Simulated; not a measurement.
V: the effect of functional

Crystal: V.

```xyz
1
Lattice="-1.4834 1.4834 1.4834 1.4834 -1.4834 1.4834 1.4834 1.4834 -1.4834" Properties=species:S:1:pos:R:3 pbc="T T T"
V     0.0000    0.0000    0.0000
```

The cell isn't the ideal one: volume scaled by 0.94.

Alike in all runs:

| Property | Result |
| --- | --- |
| Program | unnamed code |
| Task | single point |
| Potentials or basis | all-electron LAPW, scalar-relativistic |
| Basis error allowed | 0.001 eV/atom |
| k mesh | 12 × 12 × 12 |
| Occupations | fermi-dirac, width 0.05 eV |
| Spin | collinear spin, ferromagnetic start |
| Starting moments | [2.0] μB |

```tsv
functional	cutoff	pressure (GPa)	moment (μB)
LDA	269 eV (chosen from the basis error)	-8.3	0.00
PBEsol	270 eV (chosen from the basis error)	?	?
r2SCAN	270 eV (chosen from the basis error)	4.3	0.45
```

Question: What does the run with functional PBEsol give?

Answer: Pressure -1.8 GPa; moment 0.00 μB.

Caveats: the starting moments weren't kept (some runs).

Wall times: LDA single point, 4.9 s; PBEsol single point, 6 s; r2SCAN single point, 16 s. They ran on 2 threads of Arm Neoverse V2. Each time covers all that its run computed. The hosts were shared with other jobs. The program was a development build.
